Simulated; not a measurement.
Crystal: SrO.

```
CELL_PARAMETERS angstrom
0.00000 2.56630 2.56630
2.56630 0.00000 2.56630
2.56630 2.56630 0.00000
ATOMIC_POSITIONS crystal
Sr 0.50000 0.50000 0.50000
O 0.00000 0.00000 0.00000
```

Program: an electronic-structure code. Alike in all runs: task band structure; cell as given; smearing fermi-dirac 0.05 eV; basis error allowed 0.001 eV/atom.

Task: Order these runs on this cell by their pressure, lowest first.
A. level r2SCAN; potentials or basis all-electron LAPW, scalar-relativistic; spin off; k mesh 9 × 9 × 9; cutoff (eV) 217
B. level LDA; potentials or basis all-electron LAPW, scalar-relativistic; spin off; k mesh 9 × 9 × 9; cutoff (eV) 217
C. level PBE; potentials or basis all-electron LAPW, relativistic spinors; spin SOC, no magnetisation; k mesh 7 × 7 × 7; cutoff (eV) 221
D. level BLYP; potentials or basis all-electron LAPW, scalar-relativistic; spin off; k mesh 9 × 9 × 9; cutoff (eV) 217

Result: B (-3.8 GPa), A (1.5 GPa), C (3.3 GPa), D (6.2 GPa).

Not every run made on this cell is shown here.

Time and hardware: 4 timed runs behind this (inputs of 2 atoms) took 7 to 49 s of wall time each, on one thread of Arm Neoverse V1 or Arm Neoverse V2. The hosts were shared with other jobs. The program was a development build.
